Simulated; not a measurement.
Ni:

```
CELL_PARAMETERS angstrom
2.44802 0.00000 0.00000
-1.22401 2.12005 0.00000
0.00000 0.00000 4.07281
ATOMIC_POSITIONS crystal
Ni 0.66667 0.33333 0.75000
Ni 0.33333 0.66667 0.25000
```

This isn't the form of Ni at room conditions, which is fcc.

Base run:

* Program: an electronic-structure code
* Functional: LDA
* Potentials or basis: all-electron LAPW, scalar-relativistic
* Cutoff: 323 eV
* Density cutoff: 1291 eV
* Basis error allowed: 0.001 eV/atom
* k mesh: 12 × 12 × 7
* Occupations: fermi-dirac, width 0.05 eV
* Spin: collinear spin, ferromagnetic start
* Starting moments: [1.0, 1.0] μB

Its results: pressure -11.0 GPa; net moment 1.24 μB per cell; site moments Ni +0.64 μB.

**Question.** After a change of settings the same cell gave: pressure -0.4 GPa; net moment 1.48 μB per cell; site moments Ni +0.78 μB. Which change was it?
A. functional from LDA to r2SCAN
B. occupations from fermi-dirac, width 0.05 eV to gaussian, width 0.1 eV
C. functional from LDA to PBEsol

**Answer.** A.

Not every run made on this cell is shown here.

Run times: 5 timed runs behind this (inputs of 2 atoms) took 9 to 45 s of wall time each (median 20 s), on 2 threads of Arm Neoverse V2 or Intel Xeon Platinum 8259CL (Skylake/Cascade Lake). The hosts were shared, so the times are rough. The program was a development build.
